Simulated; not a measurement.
## Compressing MnTlCl3: a fit and a missing row

MnTlCl3, Pm-3m, a = 5.069 Å. The structure is a Materials Project entry; whether it is the stable form wasn't checked. The program: PBE, PAW, 420 eV, Γ-centred 6×6×6 mesh on 5 atoms, Gaussian smearing 0.02 eV; collinear spin, largest moment 4.4 μB. Symmetry fixes shape and atoms, so the cell is only scaled; pressure is positive in compression.

```tsv
V (Å³/atom)	P (GPa)
22.927	5.81
23.709	3.96
24.490	?
25.272	1.08
26.054	-0.03
26.835	-0.98
27.617	-1.77
28.659	-2.65
```

Q: Take V0 = 26.054 Å³/atom, count pressures from its P0 = -0.03 GPa, fit the third-order Birch–Murnaghan form to the other rows, and predict the missing pressure.

A: With the Eulerian strain f = ½[(V0/V)^(2/3) − 1] and y = (P − P0)/[3f(1 + 2f)^(5/2)], the form is the line y = B0 + 1.5 B0 (B0′ − 4) f. Rows (f, y): 0.04449, 35.4; 0.03245, 35.0; 0.01026, 34.3; -0.00975, 34.1; -0.01905, 33.6; -0.03078, 33.3. Means f = 0.004603, y = 34.283; Σ(Δf)² = 0.004416, ΣΔfΔy = 0.1182; the slope is their ratio. y = 34.16 + 26.76 f GPa, so B0 = 34.2 GPa and B0′ = 4 + 2 × (26.76)/(3 × 34.16) = 4.52. At V = 24.490, f = 0.02107, y = 34.72 and P = 2.40 GPa. The run gave 2.40 GPa, the same to the digits shown.

The cell holds one magnetic atom, so it can only be ferromagnetic; an antiferromagnetic order may lie lower. Spin–orbit coupling is left out, which can shift energies with elements as heavy as these.

Symmetry holds off the tilts and polar distortions that many cubic perovskites undergo.

Wall times with 5 atoms in the input, where recorded: PBE single point (7 runs), 15 to 16 s each; PBE cell relaxation, 28 s. They ran on one thread of Arm Neoverse V2. Launch command: `dft run input.yaml --threads 1 --pin off --max-ram 2560MiB --backend cpu --events-out ev --progress --plain --runs-dir out`. This isn't a like-for-like benchmark. The hosts were shared, and the program was a development build.
